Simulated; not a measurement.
# W2N3: enthalpy under pressure, worked through

Method: DFT PBEsol, scalar-relativistic, plane waves, PAW. Run with 420 eV cutoff, 8×8×8 k-mesh, Gaussian smearing of 0.10 eV, no spin polarisation.

The relaxed crystal:

```
W N
1.0
     2.48905   -4.28291    0.00089
     2.48905    4.28291    0.00089
    -1.67438    0.00000    5.04488
W N
4 6
Direct
  0.00586 0.66916 0.00834
  0.32314 0.32314 0.98401
  0.66916 0.00586 0.00834
  0.50836 0.50836 0.52310
  0.90827 0.90827 0.74949
  0.25234 0.58838 0.74715
  0.58838 0.25234 0.74715
  0.41959 0.73617 0.25074
  0.09607 0.09607 0.25293
  0.73617 0.41959 0.25074
```

Cell and atoms were relaxed at each target pressure within the start's symmetry (Cm), at zero temperature; other phases can be more stable under pressure. H = E + PV with P the target; E is the free energy at the smearing used, whose derivative the pressure is, per atom and counted from zero pressure.

Spin–orbit coupling is left out, which can shift energies with elements as heavy as these.

```tsv
P (GPa)	V (Å³/atom)	E − E0 (meV)	H − H0 (meV)
0	10.757	0.0	0.0
3	10.646	1.0	200.4
8	10.473	6.9	529.9
15	10.254	22.6	982.6
30	9.850	78.7	1923.1
```

Problem. Thermodynamics gives dH/dP = V along a relaxed path. Integrate V over P by the trapezoid rule and compare with the computed enthalpies.

Solution. With 1 eV/Å³ = 160.22 GPa, each step adds the mean volume times ΔP / 160.22:
```json
{"P (GPa)": "3", "∫V dP (meV)": "200.4", "H − H0 (meV)": "200.4", "difference (meV)": "0.0"}
{"P (GPa)": "8", "∫V dP (meV)": "529.9", "H − H0 (meV)": "529.9", "difference (meV)": "0.1"}
{"P (GPa)": "15", "∫V dP (meV)": "982.7", "H − H0 (meV)": "982.6", "difference (meV)": "0.1"}
{"P (GPa)": "30", "∫V dP (meV)": "1923.8", "H − H0 (meV)": "1923.1", "difference (meV)": "0.7"}
```

V(P) curves upward, so the trapezoid rule runs high; integrating a smooth curve through the same points (P as a polynomial of degree 4 in ln V) puts that excess at about 0.8 meV at 30 GPa, against the 0.7 meV found.

Problem. At 30 GPa, how much of the enthalpy change is stored energy and how much is the PV term?

Solution. E rises by 79 meV/atom and PV is 30 × 9.850 / 160.22 = 1844 meV/atom, so PV makes 96 % of ΔH. So between rival structures at high pressure a small difference in volume can outweigh the difference in energy: 1 % of this volume is worth 18.4 meV/atom at this pressure.

Problem. What bulk modulus do the lowest pressures give?

Solution. From the pressures that the runs reached, -3.00 GPa (10.875 Å³) and 3.00 GPa (10.646 Å³), B = −ΔP/Δln V = 6.00 / 0.0213 = 282 GPa, a mean over that range.

Timing: 6 of the runs behind this (inputs of 10 atoms) took 78 s to 7.8 min of wall time each (median 98 s), on 2 threads of AMD EPYC 9R45 (Zen 5) or Arm Neoverse V1. Among them: PBEsol cell relaxation, 7.8 min. Launch command: `dft run input.yaml --threads 2 --pin off --max-ram 5120MiB --backend cpu --events-out ev --progress --plain --runs-dir out`. The hosts were shared, and the program was a development build.
